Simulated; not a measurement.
# Phonon-limited resistivity of NbMoW, calculated with an electronic-structure code

Space group Fmm2 (No. 42), 3 atoms in the cell of the first input below: a = 7.103 Å, b = 6.920 Å, c = 2.758 Å, α = 82.41°, β = 74.96°, γ = 22.63°.

The structure comes from the Materials Project database of computed cells (whether it is a measured phase wasn't checked), relaxed without spin–orbit coupling to zero pressure (pressure 0.0 GPa with this functional, without spin–orbit coupling). Functional: PBEsol.

Input:

```yaml
crystal:
  lattice:
    - [0.0, 2.2547193508, 6.7353164043]
    - [1.5874752105, 0.0, 6.7353164043]
    - [1.5874752105, 2.2547193508, 0.0]
  atoms:
    - { symbol: Mo, position: [0.0025428549, 0.0025428549, 0.9974571451] }
    - { symbol: Nb, position: [0.3337456047, 0.3337456047, 0.6662543953] }
    - { symbol: W, position: [0.6637105504, 0.6637105504, 0.3362894496] }
basis:
  ecutwfc: 420
  ecutrho_ratio: 4
kpoints:
  mp_grid: { grid: [14, 14, 14] }
hamiltonian:
  xc: pbesol
scf:
  occupations: { method: methfessel_paxton, width: 0.2 }
output: {}
phonons:
  supercell: [2, 2, 2]
  qpath:
    path:
      - [[0.0, 0.0, 0.0], [0.5, 0.0, 0.5], [0.0, -0.5, 0.5], [-0.5, -0.5, 0.0], [0.0, 0.0, 0.0], [0.0, -0.3878158, -0.3878158]]
      - [[0.0, -0.6121842, 0.3878158], [0.0, -0.5, 0.5]]
      - [[0.5, 0.0, 0.5], [0.5, -0.13996009, 0.36003991]]
      - [[-0.5, -0.86003991, -0.36003991], [-0.5, -0.5, 0.0]]
    npoints: 6
  electrical_resistivity: { mesh: [28, 28, 28], temperatures: [50, 100, 200, 300, 500] }
  superconductivity: { mesh: [28, 28, 28], eliashberg_equations: false }
```

```bash
dft run input.yaml --threads 8 --pin off --max-ram 15360MiB --backend cpu --events-out ev --progress --plain --runs-dir out
```

Time: 29 min on 8 threads of Intel(R) Xeon(R) Platinum 8488C (Sapphire Rapids) (shared host), peak memory 13 GiB.

λ_tr,xx from the finest mesh down: 0.241, 0.223, 0.235. The next coarser mesh moves the resistivity at 300 K by 3 % along the axis that moves most.

The run gives λ_tr,xx = 0.241 and a Drude plasma energy ħω_p,xx = 7.92 eV.

Task: Estimate the resistivity along x at 300 K from the high-temperature formula.

Result: ħ/τ = 2π λ_tr k_B T = 0.0391 eV and ρ = 1/(ε0 ω_p² τ) = 4.63 μΩ cm. The Boltzmann solution gives 4.06 μΩ cm, so the estimate is 14 % high; λ_tr itself still moves by 7 % between the two finest meshes.

| T (K) | ρ_xx (μΩ cm) | ρ_yy (μΩ cm) | ρ_zz (μΩ cm) | formula, xx | R_H, field along x (10⁻¹¹ m³/C) | R_H, field along y (10⁻¹¹ m³/C) | R_H, field along z (10⁻¹¹ m³/C) |
| --- | --- | --- | --- | --- | --- | --- | --- |
| 50 | 0.08 | 0.08 | 0.09 | 0.77 | 21.6 | 23 | 20.9 |
| 100 | 0.71 | 0.74 | 0.81 | 1.54 | 22.2 | 23.7 | 21.7 |
| 200 | 2.44 | 2.53 | 2.79 | 3.09 | 21.6 | 23.1 | 21.4 |
| 300 | 4.06 | 4.20 | 4.63 | 4.63 | 21.5 | 23 | 21.3 |
| 500 | 7.13 | 7.37 | 8.12 | 7.72 | 21.4 | 23 | 21.4 |

R_H depends on the direction of the field. At 300 K the next coarser mesh moves R_H by up to 5 %.

At 50 K the solution is 0.1 times the linear formula, and at 500 K 0.92 times. The formula is meant for temperatures above the phonon energies and for bands that vary little within k_B T.

Caveats: no spin-orbit coupling, which matters for these elements; not converged in the fine mesh; small supercell, couplings not converged in it.

The strong low-temperature departure from the linear formula reflects the freezing out of phonons: those that remain carry little momentum and scatter mostly through small angles, which degrades the current weakly. By 500 K the phonons scatter almost classically, and the two results nearly meet.

The cell is a body-centred cubic derivative with single-element layers stacked along z, the direction of highest resistivity at every temperature. The ratio of ρ_zz to ρ_xx hardly changes on warming, which suggests that the anisotropy stems mainly from lower Fermi velocities across the layers rather than from particular phonons. The smaller difference between x and y is comparable to the mesh error and isn't resolved.

The positive Hall coefficient points to dominant hole-like transport, as in the parent metals, and its weak temperature dependence suggests that the relative scattering across the Fermi surface changes little.

These values describe a perfectly ordered crystal; in a random NbMoW solid solution, disorder scattering would add a large residual resistivity.
